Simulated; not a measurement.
# AlP under changes of volume

One of the cells (20.494 Å³/atom); the others are scaled copies at fixed shape and fractional positions:

```
P Al
1.0
     3.86348    0.00000    0.00000
    -1.93174    3.34587    0.00000
     0.00000    0.00000    6.34144
P Al
2 2
Direct
  0.66667 0.33333 0.87493
  0.33333 0.66667 0.37493
  0.66667 0.33333 0.50007
  0.33333 0.66667 0.00007
```

Measurements of this composition are mostly on another form, of space group No. 216.

| Item | Value |
| --- | --- |
| Program | unnamed code |
| Functional | PBEsol |
| Potentials or basis | all-electron LAPW, scalar-relativistic |
| Cutoff | 195 eV (chosen from the basis error) |
| Basis error allowed | 0.002 eV/atom |
| k mesh | 8 × 8 × 4 |
| Occupations | fermi-dirac, width 0.05 eV |
| Spin | no spin polarisation |

| volume (Å³/atom) | energy over the lowest point (meV/atom) | pressure (GPa) | gap on the mesh (eV) | largest force (eV/Å) |
| --- | --- | --- | --- | --- |
| 19.264 | 20.48 | 5.8 | 1.76 | 0.011 |
| 19.674 | 8.44 | 3.6 | 1.78 | 0.007 |
| 20.084 | ? | ? | ? | ? |
| 20.494 | 0.00 | -0.2 | 1.83 | 0.001 |
| 20.903 | 2.61 | -1.8 | 1.84 | 0.004 |
| 21.313 | 9.19 | -3.3 | 1.86 | 0.007 |
| 21.723 | 19.34 | -4.6 | 1.88 | 0.010 |

**Question.** What does the run at 20.084 Å³/atom give?

**Answer.** Energy over the lowest point 1.78 meV/atom; pressure 1.6 GPa; gap on the mesh 1.81 eV; largest force 0.003 eV/Å.

Worked out: A Birch-Murnaghan fit of order 3 (a polynomial in V^(-2/3)) to the other rows has its minimum at 20.45 Å³/atom with B0 = V·E''(V) = 87 GPa and B' = 4.1 at fixed shape and positions, which overstates the stiffness. It gives 1.79 meV/atom at 20.084 Å³/atom, against the run's 1.78, and -dE/dV = 1.6 GPa, against 1.6. A straight line through the other rows of the gap, of slope 0.995 eV per unit of ln V, gives 1.80 eV, against the run's 1.81.

Energies are extrapolated to zero smearing.

A mesh can miss the band edges.

Run times: 7 timed runs behind this (PBEsol single point; inputs of 4 atoms) took 11 s of wall time each, on 2 threads of Arm Neoverse V1. Launch command: `dft run input.yaml --threads 2 --pin off --max-ram 6144MiB --backend cpu --events-out ev --progress --plain --runs-dir out`. The hosts were shared, and the program was a development build.
